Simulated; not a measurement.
Sr3SnO:

```xyz
5
Lattice="5.1200 0.0000 0.0000 0.0000 5.1200 0.0000 0.0000 0.0000 5.1200" Properties=species:S:1:pos:R:3 pbc="T T T"
Sn    0.0000    0.0000    0.0000
Sr    2.5600    2.5600    0.0000
Sr    2.5600    0.0000    2.5600
Sr    0.0000    2.5600    2.5600
O     2.5600    2.5600    2.5600
```

Base run:

| Property | Result |
| --- | --- |
| Program | unnamed code |
| Functional | PBE |
| Potentials or basis | built-in PAW |
| Cutoff | 250 eV |
| Density cutoff | 1000 eV |
| k mesh | 5 × 5 × 5 |
| Occupations | fermi-dirac, width 0.05 eV |
| Spin | no spin polarisation |

Its results: band gap on the k mesh none (metal or under the smearing width); pressure 1.9 GPa.

Task: The run is repeated on the same cell with these changes: cutoff from 250 eV to 800 eV; density cutoff from 1000 eV to 3200 eV. What comes out?

Result: Band gap on the k mesh none (metal or under the smearing width); pressure 1.4 GPa.

Caveats: the pressure holds a Pulay correction of +16.1 GPa for the finite cutoff (some runs); the cutoff lies under the one recommended for these potentials (some runs).

Cost: of two timed runs behind this (PBE single point; inputs of 5 atoms), the shorter took 1.1 s of wall time and the longer 14 s, on 2 threads of AMD EPYC 7571 or Arm Neoverse V1. The hosts were shared with other jobs. The program was a development build.
